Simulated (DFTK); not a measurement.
# NbB2 (P6/mmm) in DFTK: reference runs, part 2 of 2

DFTK 0.8.2. The steps go on from the part before.

### Step 6. Single point, PBE, 8.91 Å³/atom (volume scaled by 0.98)

The input, run.jl:

```julia
using DFTK
using PseudoPotentialData
using Unitful, UnitfulAtomic
using LinearAlgebra, Printf
include("save.jl")
disable_threading()

# lattice vectors are the columns
lattice = austrip(1u"Å") * [         3.086         -1.543            0.0;
                      0.0   2.6725543961            0.0;
                      0.0            0.0          3.306]
symbols   = [:Nb, :B, :B]
positions = [[0.0, 0.0, 0.0],
             [0.6666666667, 0.3333333333, 0.5],
             [0.3333333333, 0.6666666667, 0.5]]
pseudopotentials = PseudoFamily("dojo.nc.sr.pbe.v0_4_1.standard.upf")
elements = Dict(s => ElementPsp(s, pseudopotentials) for s in unique(symbols))
atoms    = [elements[s] for s in symbols]

build_model(lattice, positions; symmetries=true) =
    model_DFT(lattice, atoms, positions;
              functionals=PBE(),
              temperature=austrip(0.05u"eV"),
              smearing=Smearing.FermiDirac(),
              symmetries)
Ecut  = 41.0  # hartree
kgrid = [10, 10, 8]
tol   = 1e-6
to_GPa = ustrip(uconvert(u"GPa", 1u"hartree/bohr^3"))

results["points"] = []
for scale in [0.94, 0.96, 0.98, 1.0, 1.02, 1.04, 1.06]
    println("\n=== scale = ", scale)
    model = build_model(cbrt(scale) * lattice, positions)
    basis = PlaneWaveBasis(model; Ecut, kgrid)
    t0 = time()
    scfres = self_consistent_field(basis;
                                   tol,
                                   nbandsalg=AdaptiveBands(model; n_bands_converge=14))
    seconds = time() - t0
    @printf "SCF: %d iterations, %.1f s\n" scfres.n_iter seconds
    forces = compute_forces_cart(scfres)
    stress = compute_stresses_cart(scfres)
    @printf "V = %.5f Å^3  F = %.8f Ha  max force = %.5f eV/Å  p = %.4f GPa\n" ustrip(auconvert(u"Å^3", model.unit_cell_volume)) scfres.energies.total ustrip(auconvert(u"eV/Å", maximum(norm, forces))) (-tr(stress) / 3 * to_GPa)
    push!(results["points"], save_scf!(scfres; forces, stress, d=Dict{String,Any}("seconds" => seconds, "n_matvec" => get(scfres, :n_matvec, 0))))
end

# third-order Birch-Murnaghan fit in x = V^(-2/3)
V = [0.94, 0.96, 0.98, 1.0, 1.02, 1.04, 1.06] * abs(det(lattice))
E = [p["total"] for p in results["points"]]
x = V .^ (-2 / 3)
c = [x .^ 0 x x .^ 2 x .^ 3] \ E
Δ = c[3]^2 - 3c[2] * c[4]
if Δ > 0
    x0 = (-c[3] + sqrt(Δ)) / 3c[4]
    B0 = 4 / 9 * x0^(7 / 2) * (2c[3] + 6c[4] * x0)
    @printf "V0 = %.4f Å^3  B0 = %.2f GPa\n" ustrip(auconvert(u"Å^3", x0^(-3 / 2))) B0 * to_GPa
end
```

Potentials or basis: dojo.nc.sr.pbe.v0_4_1.standard.upf (PBE).

The run is started by

```
$ julia --threads=1 run.jl  # one pass of the loop, scale = 0.98; save.jl only writes the numbers to a file and isn't shown; printed stress counts tension as positive
```

Results (log left out):

* Free energy: -1857.0847 eV
* Pressure: 13.0 GPa
* Band gap on the k mesh: none (metal or under the smearing width)

### Step 7. Single point, PBE, 9.09 Å³/atom

run.jl is that of step 6.

The run is started by

```
$ julia --threads=1 run.jl  # one pass of the loop, scale = 1.0; save.jl only writes the numbers to a file and isn't shown; printed stress counts tension as positive
```

The run converged. Its results:

- Free energy: -1857.1176 eV
- Pressure: 6.4 GPa
- Band gap on the k mesh: none (metal or under the smearing width)

### Step 8. Single point, PBE, 9.27 Å³/atom (volume scaled by 1.02)

run.jl is that of step 7.

Potentials or basis: dojo.nc.sr.pbe.v0_4_1.standard.upf (PBE).

The run is started by

```
$ julia --threads=1 run.jl  # one pass of the loop, scale = 1.02; save.jl only writes the numbers to a file and isn't shown; printed stress counts tension as positive
```

Results:

* Free energy: -1857.1291 eV
* Pressure: 0.4 GPa
* Band gap on the k mesh: none (metal or under the smearing width)

### Step 9. Single point, PBE, 9.45 Å³/atom (volume scaled by 1.04)

run.jl is that of step 8.

Potentials or basis: dojo.nc.sr.pbe.v0_4_1.standard.upf (PBE).

The run is started by

```
$ julia --threads=1 run.jl  # one pass of the loop, scale = 1.04; save.jl only writes the numbers to a file and isn't shown; printed stress counts tension as positive
```

The run converged. Its results:

* Free energy: -1857.1213 eV
* Pressure: -5.0 GPa
* Band gap on the k mesh: none (metal or under the smearing width)

### Step 10. Single point, PBE, 9.63 Å³/atom (volume scaled by 1.06)

run.jl is that of step 9.

The run is started by

```
$ julia --threads=1 run.jl  # one pass of the loop, scale = 1.06; save.jl only writes the numbers to a file and isn't shown; printed stress counts tension as positive
```

It converged, with:

* Free energy: -1857.0960 eV
* Pressure: -9.9 GPa
* Band gap on the k mesh: none (metal or under the smearing width)

### Step 11. Single point, PBE (atoms moved at random, drawn with an rms of 0.05 Å)

The input, run.jl:

```julia
using DFTK
using PseudoPotentialData
using Unitful, UnitfulAtomic
using LinearAlgebra, Printf
include("save.jl")
disable_threading()

# lattice vectors are the columns
lattice = austrip(1u"Å") * [         3.086         -1.543            0.0;
                      0.0   2.6725543961            0.0;
                      0.0            0.0          3.306]
symbols   = [:Nb, :B, :B]
positions = [[-0.001893, -0.005831, 0.010435],
             [0.660358, 0.330092, 0.494811],
             [0.340396, 0.655526, 0.518055]]
pseudopotentials = PseudoFamily("dojo.nc.sr.pbe.v0_4_1.standard.upf")
elements = Dict(s => ElementPsp(s, pseudopotentials) for s in unique(symbols))
atoms    = [elements[s] for s in symbols]

build_model(lattice, positions; symmetries=true) =
    model_DFT(lattice, atoms, positions;
              functionals=PBE(),
              temperature=austrip(0.05u"eV"),
              smearing=Smearing.FermiDirac(),
              symmetries)
Ecut  = 41.0  # hartree
kgrid = [10, 10, 8]
tol   = 1e-6
to_GPa = ustrip(uconvert(u"GPa", 1u"hartree/bohr^3"))

model = build_model(lattice, positions)
basis = PlaneWaveBasis(model; Ecut, kgrid)
display(basis)
scfres = self_consistent_field(basis;
                               tol,
                               nbandsalg=AdaptiveBands(model; n_bands_converge=14))
display(scfres.energies)
@printf "Fermi level: %.6f eV\n" ustrip(auconvert(u"eV", something(scfres.εF, NaN)))
forces = compute_forces_cart(scfres)
println("Forces (eV/Å)")
for (s, f) in zip(symbols, forces)
    @printf "%-3s %12.6f %12.6f %12.6f\n" s ustrip.(auconvert.(u"eV/Å", f))...
end
stress = compute_stresses_cart(scfres)
println("Stress (GPa)")
display(round.(stress * to_GPa; digits=4))
println("Levels at the first k-point (eV): ", round.(ustrip.(auconvert.(u"eV", scfres.eigenvalues[1][1:scfres.n_bands_converge])); digits=4))
save_scf!(scfres; forces, stress)
```

Potentials or basis: dojo.nc.sr.pbe.v0_4_1.standard.upf (PBE).

The run is started by

```
$ julia --threads=1 run.jl  # save.jl only writes the numbers to a file and isn't shown; printed stress counts tension as positive
```

The log of the run:

```text
PlaneWaveBasis discretization:

    Ecut                 : 41.0 Ha
    fft_size             : (36, 36, 40), 51840 total points
    kgrid                : MonkhorstPack([10, 10, 8])
    num.   red. kpoints  : 800
    num. irred. kpoints  : 800

    Discretized Model(gga_x_pbe+gga_c_pbe, 3D):
        lattice (in Bohr)    : [5.83169   , -2.91585  , 0         ]
                               [0         , 5.0504    , 0         ]
                               [0         , 0         , 6.24743   ]
        unit cell volume     : 184 Bohr³

        atoms                : B₂Nb
        pseudopot. family    : PseudoFamily("dojo.nc.sr.pbe.v0_4_1.standard.upf")

        num. electrons       : 19
        spin polarization    : none
        temperature          : 0.0018375 Ha
        smearing             : DFTK.Smearing.FermiDirac()

        terms                : Kinetic()
                               AtomicLocal()
                               AtomicNonlocal()
                               Ewald(nothing)
                               PspCorrection()
                               Hartree()
                               Xc(gga_x_pbe, gga_c_pbe)
                               Entropy()
n     Energy            log10(ΔE)   log10(Δρ)   Diag
---   ---------------   ---------   ---------   ----
  1   -67.95401323737                   -0.49    4.7
  2   -68.23811961393       -0.55       -1.17    3.0
  3   -68.24591146107       -2.11       -1.58    3.2
  4   -68.24624400320       -3.48       -2.43    1.4
  5   -68.24625924761       -4.82       -2.86    3.2
  6   -68.24625966031       -6.38       -3.78    1.8
  7   -68.24625969713       -7.43       -4.14    3.6
  8   -68.24625970128       -8.38       -4.92    2.0
  9   -68.24625970143       -9.80       -5.53    2.7
 10   -68.24625970144      -11.34       -6.35    2.4
Energy breakdown (in Ha):
    Kinetic             22.4436471
    AtomicLocal         -35.7049236
    AtomicNonlocal      7.8139979
    Ewald               -57.2974407
    PspCorrection       2.3214841
    Hartree             7.8156855
    Xc                  -15.6383984
    Entropy             -0.0003116

    total               -68.246259701439
Fermi level: 15.550871 eV
Forces (eV/Å)
Nb      0.104376    -0.039590    -0.209006
B       0.681780    -0.299882     0.572073
B      -0.786159     0.339472    -0.363042
Stress (GPa)
3×3 StaticArraysCore.SMatrix{3, 3, Float64, 9} with indices SOneTo(3)×SOneTo(3):
 -7.26     0.1379  -0.0978
  0.1379  -7.0099   0.0292
 -0.0978   0.0292  -6.5136
Levels at the first k-point (eV): [-40.1965, -16.4001, -15.9451, -15.9102, 1.1742, 10.9823, 11.2135, 11.4018, 12.3732, 16.7805, 16.8772, 18.5218, 18.9345, 19.4227]
```

Results:

```
Free energy            : -1857.0753 eV
Pressure               : 6.9 GPa
Largest force          : 0.939 eV/Å
Band gap on the k mesh : none (metal or under the smearing width)
```

Forces on the atoms (eV/Å):
```
Nb   0.104 -0.040 -0.209
B    0.682 -0.300  0.572
B   -0.786  0.339 -0.363
```

Stress tensor (GPa, compression positive):
```
 7.26 -0.14  0.10
-0.14  7.01 -0.03
 0.10 -0.03  6.51
```

Levels at points of the mesh, in eV from the Fermi level:
| k point | band 7 | band 8 | band 9 | band 10 | band 11 | band 12 |
| --- | --- | --- | --- | --- | --- | --- |
| (0.00, 0.00, 0.00) | -4.34 | -4.15 | -3.18 | 1.23 | 1.33 | 2.97 |
| (-0.50, 0.00, 0.00) | -5.40 | -4.51 | -4.34 | 0.35 | 1.91 | 2.64 |
| (0.00, -0.50, 0.00) | -5.37 | -4.51 | -4.29 | 0.34 | 1.84 | 2.64 |
| (-0.50, -0.50, 0.00) | -5.16 | -4.44 | -4.13 | 0.29 | 1.39 | 2.61 |
| (0.00, 0.00, -0.50) | -2.35 | -1.99 | -1.61 | -1.58 | -1.17 | -1.13 |
| (-0.50, 0.00, -0.50) | -6.33 | -5.79 | -3.51 | 2.19 | 3.00 | 3.55 |
| (0.00, -0.50, -0.50) | -6.31 | -5.82 | -3.47 | 2.18 | 3.00 | 3.56 |
| (-0.50, -0.50, -0.50) | -6.27 | -6.00 | -3.27 | 2.13 | 3.00 | 3.73 |

### Step 12. Summary

```tsv
task	cell	gap on the mesh (eV)	pressure (GPa)
single point	as given	none	6.4
equation of state	as given	-	-
single point	atoms moved at random, drawn with an rms of 0.05 Å	none	6.9
```

Alike in all rows: level PBE; potentials or basis dojo.nc.sr.pbe.v0_4_1.standard.upf (PBE); no spin polarisation; k mesh 10 × 10 × 8; cutoff (eV) 1116; smearing fermi-dirac 0.05 eV.

Caveats: the cell was scaled at fixed shape and fractional positions, which overstates the stiffness of a crystal with free parameters, most of all of layers and chains (some runs).

Absolute energies hang on the potentials; compare differences alone.
